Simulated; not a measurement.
## MgIn₂O₄ — field gradients at the nuclei

The cell is a Materials Project structure (computed, not necessarily an observed phase) whose atoms were relaxed with PBE, the cell held.

Space group Fd-3m:1 (No. 227); a = 9.0597 Å.

```csv
site,Wyckoff,site symmetry,x,y,z
Mg,8b,-43m,0.2500,0.2500,0.7500
In,16c,.-3m,0.6250,0.3750,0.8750
O,32e,.3m,0.8691,0.8691,0.3691
```

One atom of each set is listed; the run and its k-mesh use a cell of 14 atoms with edges of 6.41, 6.41, 6.41 Å.

All values are calculated (DFT, r2SCAN, plane waves and PAW, scalar-relativistic, 500 eV cutoff, Γ-centred 4×4×4 k-points, Fermi–Dirac smearing 0.02 eV), not measured.

Conventions: |V_zz| ≥ |V_yy| ≥ |V_xx|, η = (V_xx − V_yy)/V_zz, C_Q = eQV_zz/h. ν_Q = 3|C_Q|/[2I(2I − 1)].

Mg-25: I = 5/2, Q = 199.4 mb; ¹¹⁵In: I = 9/2, Q = 772.0 mb; O-17: I = 5/2, Q = -25.58 mb. Q values from Pyykkö, Mol. Phys. 116, 1328 (2018).

```
site  atoms                     first shell  C_Q (MHz)     η  ν_Q (MHz)
  Mg      2                   4 O at 2.05 Å          0     –          0
  In      4                   6 O at 2.21 Å      -26.5  0.00       1.10
   O      8  1 Mg at 2.05 Å, 3 In at 2.21 Å     -0.409  0.00      0.061
```

An axis of threefold or higher order runs through In and O, so V_zz lies along it and η is zero. Mg sits on a cubic site, where every gradient vanishes.

At this cell the r2SCAN pressure is -6 GPa, so with r2SCAN the cell would shrink if it were relaxed. The entry's cell may itself be off. The largest force is 0.3 eV/Å, so the atoms aren't at the calculated equilibrium and relaxing them would move these values. Without spin–orbit coupling (the program notes it for In) the gradients can shift by some per cent, and by up to a factor of two, as the program warns.

The run took 44 s of wall time (44 s of CPU time) and 1 GiB at its peak, on 1 thread of Arm Neoverse N1 (aarch64; 8 cores open to the job, memory cap 2.5 GiB, no GPU), a shared host with a load of 0.5 a core.
